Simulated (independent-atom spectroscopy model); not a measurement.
# Ion backscattering of CdSb₂Se₃Br₂

Material: CdSb₂Se₃Br₂, density 5.565 g/cm³ (from a cell in the Crystallography Open Database). Calculated for a thin film: kinematic factor at the mean atomic weight, Rutherford cross section in the laboratory frame with L'Ecuyer screening, area = atoms × cross section. Energy loss, isotope splitting and nuclear resonances are left out, resolution is ideal, and atoms about as light as the ion give no peak.

Conditions: 1 MeV ⁴He ions, scattering angle 150°.

```tsv
energy (keV)	assignment	relative intensity	kinematic factor	cross section (b/sr)
828	Se	67.0	0.8275	6.78
829	Br	47.3	0.8293	7.18
876	Cd	44.3	0.8755	13.4
885	Sb	100.0	0.8845	15.2
```
